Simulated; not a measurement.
The system is CeCuSn.

```xyz
6
Lattice="4.5827 0.0000 0.0000 -2.2913 3.9687 0.0000 0.0000 0.0000 7.6872" Properties=species:S:1:pos:R:3 pbc="T T T"
Ce    0.0000    0.0000    3.7490
Ce    0.0000    0.0000    7.5926
Sn    0.0000    2.6458    5.5755
Sn    2.2913    1.3229    1.7319
Cu    2.2913    1.3229    6.1087
Cu    0.0000    2.6458    2.2650
```

The cell is a database's computed one.

Alike in all runs: program unnamed; functional PBE; potentials or basis built-in PAW; cutoff 420 eV (not typed: the program's choice for these potentials); k mesh 7 × 7 × 4; occupations fermi-dirac, width 0.05 eV.

The same cell was started in several ways:

```tsv
start	free energy over the lowest (meV/atom)	net moment (μB)	site or absolute moments (μB)	gap
collinear spin, antiferromagnetic start of up to 1 μB	4.0	0.00	Ce +0.79, -0.79; Sn -0.00, +0.00; Cu -0.00, +0.00	none (metal or under the smearing width)
collinear spin, random start of up to 1.06 μB	0.0	1.95	Ce +0.84; Sn -0.01; Cu +0.00	none (metal or under the smearing width)
no spin polarisation	20.4	-	-	none (metal or under the smearing width)
collinear spin, ferromagnetic start of up to 1 μB	0.0	1.95	Ce +0.84; Sn -0.01; Cu +0.00	none (metal or under the smearing width)
collinear spin, ferrimagnetic start of up to 1 μB	4.0	0.00	Ce +0.79, -0.79; Sn -0.00, +0.00; Cu -0.00, +0.00	none (metal or under the smearing width)
```

The spin-polarised runs without a constraint all converged, yet they end up to 4 meV/atom apart: a converged run can sit in a state that isn't the lowest. Allowing spin polarisation gains 20 meV/atom. A still lower state may exist.

Caveats: without U or exact exchange the f levels are misplaced, which can close gaps and shift moments and volumes; the magnetic or orbital state may not be the lowest (some runs); spin-orbit coupling is left out, which moves the levels of the heavy elements (some runs).

Cost: 5 timed runs behind this (PBE single point; inputs of 6 atoms) needed 18 s to 2.5 min of wall time each (median 1.8 min), on 2 threads of Arm Neoverse V1. Launch command: `dft run input.yaml --threads 2 --pin off --max-ram 5632MiB --backend cpu --events-out ev --progress --plain --runs-dir out`. The hosts were shared, and the program was a development build.
